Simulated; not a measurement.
# BeSe (F-43m): reference runs

Reference runs on BeSe: the cell as given and a disturbed copy.

All numbers are computed with an electronic-structure code; they aren't measurements. Logs are shortened: lines on timing, memory, paths and dates and some standing lists are left out, and cuts for length are marked.

## 1. The crystal as given

It takes space group F-43m (No. 216, cubic). The conventional cell has a = 5.070 Å, b = 5.070 Å, c = 5.070 Å, α = 90.00°, β = 90.00°, γ = 90.00°. Se (site symmetry -43m) is surrounded by 4 Be at 2.20 Å. Be (site symmetry -43m) is surrounded by 4 Se at 2.20 Å.

## 2. Single point, PBE

input.yaml reads:

```yaml
crystal:
  lattice:
    - [0.0, 2.535, 2.535]
    - [2.535, 0.0, 2.535]
    - [2.535, 2.535, 0.0]
  atoms:
    - { symbol: Se, position: [0.75, 0.75, 0.75] }
    - { symbol: Be, position: [0.0, 0.0, 0.0] }
kpoints:
  mp_grid: { grid: [9, 9, 9] }
scf:
  occupations: { method: fermi_dirac, width: 0.05 }
hamiltonian:
  xc: pbe
  pseudopotentials: { kind: all_electron, lapw: { basis_error: 0.001 } }
output:
  forces: true
  stress: true
  eigenvalues: true
  populations: true
```

Potentials or basis: all-electron LAPW, scalar-relativistic.

Run with:

```sh
$ dft run input.yaml --threads 1 --pin off --max-ram 3072MiB --backend cpu --events-out ev --progress --plain --runs-dir out
```

Output:

```text
Warning: RAYON_NUM_THREADS=1 ignored (pool sized by the plan → 1); use --threads N
Se: projections on atomic orbitals take those of the free atom 1s2 2s2 2p6 3s2 3p6 3d10 4s2 4p4, of charge +0.00 (hamiltonian.pseudopotentials.projection_atoms)
Be: projections on atomic orbitals take those of the free atom 1s2 2s2, of charge +0.00 (hamiltonian.pseudopotentials.projection_atoms)
LAPW: plane waves up to 8.233 Å⁻¹, error target 1.0e-3 eV per atom; small_component_spin mean_spin; Be in spheres of 0.906 Å, 4 of its electrons in bands, Dirac shells []; Se in spheres of 1.290 Å, 24 of its electrons in bands, Dirac shells [] (how accurate: hamiltonian.pseudopotentials.lapw.basis_error, Limitations)
Engine: dft, x86_64-unknown-linux-gnu
Pseudopotentials: kind: all_electron
Pseudopotential: Se, LAPW, valence charge 24, lapw/all_electron/scalar/gaussian/Se, Koelling and Harmon's equation, gaussian nucleus
Pseudopotential: Be, LAPW, valence charge 4, lapw/all_electron/scalar/gaussian/Be, Koelling and Harmon's equation, gaussian nucleus
Functional definition: PBE
  parameter kappa = 0.804
  parameter beta = 0.06672455060314922
  exchange = pbe_x(kappa = kappa, mu = beta*pi^2/3)
  correlation = pbe_c(beta = beta)
Crystal: 2 atoms, lattice volume = 32.581 Å³
Basis set: ecut = 258.27152095518653 eV, 331 PW (Γ), exchange–correlation at level 2
Bands: 18, of which v1, the nominal top of the filled ones, is band 14 counted from 1 (13 counted from 0)
Symmetry: 24 space group operations
Space group: F-43m (ITA 216), of the structure as read, at distance tolerance 3.2e-5 Å
k-points: 35 of 729 (time reversal used)
Non-local potential: Se, projectors of the file, none
Non-local potential: Be, projectors of the file, none
Initial density: superposition of atomic densities (chi_scale 0.1, normalization cell, long waves kept (reshape's long-wave potential 0.00 eV rms))
Initial wavefunctions: plane waves of lowest kinetic energy (no species holds an atomic orbital)
Functional: x = pbe(κ = 0.804, μ = 0.2195149727645171), c = pbe(β = 0.06672455060314922)
iter 1 solved again at ethr=1.64e-3 eV; its pass at ethr=1.00e-1 eV (dr2=4.60e-1 eV) is discarded
SCF iter   1: F=—  HF=-66529.255750 eV  |F-HF|=—  |Δ(HF+E_count)|=         —  Δρ=3.43e-2  dr2=4.62e-1  ethr=1.64e-3  ⟨swp⟩=2.0  Hψ=4218  notcnv=0
preconditioner: auto → none  [insulator: Δε(μ)=2.775 eV  Ē_g=12.446 eV  σ=0.050 eV  W_gap=1.00  n_scr=14 (ndim 8)  ℏωp=18.4 eV  f_vac=0.000  D(μ)=0.00/eV (n_scr^D=0)  ε∞_Penn≈3.2]
SCF iter   2: F=—  HF=-66529.148390 eV  |F-HF|=—  |Δ(HF+E_count)|=   1.07e-1  Δρ=1.43e-2  dr2=7.57e-2  ethr=1.64e-3  ⟨swp⟩=2.3  Hψ=1904  notcnv=0
iter 3 solved again at ethr=1.66e-6 eV; its pass at ethr=2.70e-4 eV (dr2=4.66e-4 eV) is discarded
SCF iter   3: F=—  HF=-66529.138481 eV  |F-HF|=—  |Δ(HF+E_count)|=   9.91e-3  Δρ=1.15e-3  dr2=4.71e-4  ethr=1.66e-6  ⟨swp⟩=2.1  Hψ=3160  notcnv=0
SCF iter   4: F=—  HF=-66529.138901 eV  |F-HF|=—  |Δ(HF+E_count)|=         —  Δρ=2.32e-4  dr2=2.45e-5  ethr=1.66e-6  ⟨swp⟩=2.7  Hψ=1785  notcnv=0
the basis was enlarged: its passes take 979.5 KiB over the memory plan, 1 of 1 planned eigensolver slots
SCF iter   5: F=—  HF=-66529.138874 eV  |F-HF|=—  |Δ(HF+E_count)|=   2.71e-5  Δρ=4.37e-5  dr2=3.82e-7  ethr=8.75e-8  ⟨swp⟩=2.0  Hψ=1750  notcnv=0
SCF iter   6: F=-66529.138875 eV  HF=-66529.138875 eV  |F-HF|=3.19e-8  |Δ(HF+E_count)|=   1.56e-6  Δρ=1.14e-5  dr2=3.80e-8  ethr=1.37e-9  ⟨swp⟩=3.0  Hψ=1890  notcnv=0
SCF 1 converged in 6 iterations: F = -66529.138875 eV  dr2 = 3.80e-8
SCF converged after 6 iterations
Free energy (F): -66529.138875 eV
Harris-Foulkes:  -66529.138875 eV  (|F-HF|=3.19e-8)
Internal energy: -66529.138875 eV  (E = F + TS)
E sigma→0 (E₀):  -66529.138875 eV
Fermi energy:    9.414161 eV
--- Per-component energies (eV) ---
  E_band       = -1776.398444
  E_kinetic    = 68096.607387
  E_xc         = -2475.867028
  E_electrostatic = -132149.879234  (all electrons and nuclei)
  E_smearing   = -0.000000  (= −TS)
  E_closure    = 0.000000  (closes the sum)
  E_atoms      = -66520.352722  (free atoms, spherical and without spin; not in F)
  Σ components = -66529.138875   (vs F -66529.138875, Δ=0.00e0)
  Basis errors (estimates in eV, not in F): energy 5.0e-4 per atom: plane waves 4.6e-4 (2.7e-4 summed), levels above the bands 2.9e-77, relativity 7.3e-9, radial functions 3.6e-5, core shells 5.7e-11; eigenvalues (radial functions only) 1.9e-6; not estimated: angular momenta, meshes, grids; target (lapw.basis_error) 1.0e-3; muffin-tin radii Be 0.906 Å, Se 1.290 Å
--- Forces (eV/Å), atoms counted from 1 ---
  atom   1  Se     0.00000000    -0.00000000     0.00000000
  atom   2  Be    -0.00000000     0.00000000    -0.00000000
  max |Σ_I F_I| component: 4.16e-17 eV/Å
--- Stress (GPa, compression-positive) ---
        5.351052      -0.000000      -0.000000
       -0.000000       5.351052       0.000000
       -0.000000       0.000000       5.351052
  P = ⅓ Tr σ = 5.3511 GPa (53.511 kbar)
--- Band table (eV; the first three rows and the last of 35) ---
  k-point 0: bands = ["-198.9491", "-138.4169", "-138.4169", "-138.4169", "-91.5455", "-38.6445", "-38.6445", "-38.6445", "-38.6376", "-38.6376", "-5.9714", "8.1180", "8.1180", "8.1180", "12.8137", "13.1319", "13.1319", "13.1319"]
  k-point 1: bands = ["-198.9491", "-138.4169", "-138.4169", "-138.4169", "-91.5454", "-38.6444", "-38.6444", "-38.6444", "-38.6375", "-38.6375", "-5.8417", "6.9864", "7.9344", "7.9344", "12.8517", "13.4337", "13.4337", "14.2528"]
  k-point 2: bands = ["-198.9491", "-138.4169", "-138.4169", "-138.4169", "-91.5454", "-38.6442", "-38.6441", "-38.6441", "-38.6375", "-38.6375", "-5.4786", "5.0372", "7.5486", "7.5486", "12.7710", "13.9759", "13.9759", "16.2918"]
  k-point 34: bands = ["-198.9491", "-138.4169", "-138.4169", "-138.4169", "-91.5454", "-38.6438", "-38.6434", "-38.6425", "-38.6378", "-38.6370", "-4.0245", "3.3975", "4.1414", "4.9284", "13.9966", "14.9263", "15.6205", "17.3542"]
--- Löwdin populations: 2 sites ---
  site symbol       q [e]
     0     Se     35.0357
     1     Be      2.6284
  spilling = 0.008839 (of n_electrons = 38.000000)
```

populations.tsv:

```text
# site	symbol	l	j	q
# orbitals = lowdin
# n_electrons = 38.000000
# spilling = 0.008839
# projection_atom_Se: 1s2 2s2 2p6 3s2 3p6 3d10 4s2 4p4
# projection_atom_Be: 1s2 2s2
0	Se	0_1S	-	1.999996
0	Se	0_2S	-	1.999809
0	Se	0_3S	-	1.995904
0	Se	0_4S	-	1.822947
0	Se	1_2P	-	5.999997
0	Se	1_3P	-	5.999040
0	Se	1_4P	-	5.218484
0	Se	2_3D	-	9.999511
1	Be	0_1S	-	1.993597
1	Be	0_2S	-	0.634828
```

It took 3.5 s on 1 thread of Intel Xeon 6975P-C (Granite Rapids), shared host; peak memory 0.27 GiB.

What came out:

```yaml
Free_energy: -66529.1389 eV
Pressure: 5.4 GPa
Band_gap_on_the_k_mesh: 2.62 eV, indirect (least direct gap 4.70 eV)
Loewdin_charges: Se -1.04; Be +1.37 e
```

Levels at points of the mesh, in eV from the valence-band top:
| k point | band 11 | band 12 | band 13 | band 14 | band 15 | band 16 | band 17 | band 18 |
| --- | --- | --- | --- | --- | --- | --- | --- | --- |
| (0.00, 0.00, 0.00) | -14.09 | 0.00 | 0.00 | 0.00 | 4.70 | 5.01 | 5.01 | 5.01 |

Caveat: the atomic charges don't sum to the cell's charge; an odd mesh through Γ misses points on the zone boundary, where band edges often lie.

## 3. Single point, PBE (atoms moved at random, drawn with an rms of 0.05 Å)

input.yaml: that of step 2 with these lines changed.

```diff
@@ -6,4 +6,4 @@
   atoms:
-    - { symbol: Se, position: [0.75, 0.75, 0.75] }
-    - { symbol: Be, position: [0.0, 0.0, 0.0] }
+    - { symbol: Se, position: [0.747133, 0.764025, 0.736142] }
+    - { symbol: Be, position: [0.000797, -0.006273, -0.001393] }
 kpoints:
```

Potentials or basis: all-electron LAPW, scalar-relativistic.

Run with:

```sh
$ dft run input.yaml --threads 1 --pin off --max-ram 3072MiB --backend cpu --events-out ev --progress --plain --runs-dir out
```

It took 33 s on 1 thread of Intel Xeon 6975P-C (Granite Rapids), shared host; peak memory 0.63 GiB.

It converged, with:

* Free energy: -66529.1234 eV
* Pressure: 5.5 GPa
* Largest force: 0.486 eV/Å
* Band gap on the k mesh: 2.38 eV, indirect (least direct gap 4.45 eV)
* Loewdin charges: Se -1.04; Be +1.37 e

Forces in eV/Å, atoms in the order of the input:
```
Se  -0.121  0.327 -0.338
Be   0.121 -0.327  0.338
```

Stress tensor (GPa, compression positive):
```
 5.54  1.11 -1.07
 1.11  5.49  0.39
-1.07  0.39  5.48
```

Levels at points of the mesh, in eV from the valence-band top:
```tsv
k point	band 11	band 12	band 13	band 14	band 15	band 16	band 17	band 18
(0.00, 0.00, 0.00)	-14.32	-0.40	-0.29	0.00	4.45	4.69	4.82	4.89
```

Caveat: the atomic charges don't sum to the cell's charge; an odd mesh through Γ misses points on the zone boundary, where band edges often lie.
